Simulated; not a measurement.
# TaC, one cell by several methods

```yaml
crystal:
  lattice:
    - [0.00000, 2.23390, 2.23390]
    - [2.23390, 0.00000, 2.23390]
    - [2.23390, 2.23390, 0.00000]
  atoms:
    - { symbol: Ta, position: [0.00000, 0.00000, 0.00000] }
    - { symbol: C, position: [0.50000, 0.50000, 0.50000] }
```

Atoms are numbered in the order listed.

The cell is the one relaxed in the Materials Project (mp-1086), not relaxed further here; entries there can be hypothetical.

Spin polarisation is left out, and whether a magnetic state lies lower isn't shown here.

No spin–orbit coupling, which matters for the heavy atoms here.

All numbers are computed: DFT, r2SCAN, PAW with the program's default frozen-core files, scalar-relativistic; DFT, r2SCAN, all-electron PAW with datasets made for the crystal, scalar-relativistic; DFT, r2SCAN, all-electron LAPW, scalar-relativistic.

For PAW: a Γ-centred 13×13×13 k mesh, Fermi–Dirac smearing of 0.05 eV, cutoff 500 eV, no spin polarisation; the PAW files were made with PBE, and the program remakes their frozen cores for this functional. The crystal-made all-electron datasets (AE datasets) take a cutoff of 460 eV at this cell. LAPW targets a basis error of 1 meV/atom. The runs share mesh, smearing and spin set-up. Plane-wave (PAW) pressures include the program's estimate of the Pulay term.

Stress and pressure are positive in compression.

Levels count from the Fermi level.

```
                      quantity     PAW  AE datasets    LAPW
                pressure (GPa)   -1.34        -1.38   -1.38
highest filled level at X (eV)  -2.014       -2.007  -2.007
  lowest empty level at X (eV)   2.584        2.583   2.583
highest filled level at U (eV)  -0.628       -0.628  -0.628
  lowest empty level at U (eV)   3.213        3.213   3.213
```

Run times: 3 timed runs behind this (inputs of 2 atoms) needed 23 to 39 s of wall time each, on one thread (processor not recorded). The program was a development build.
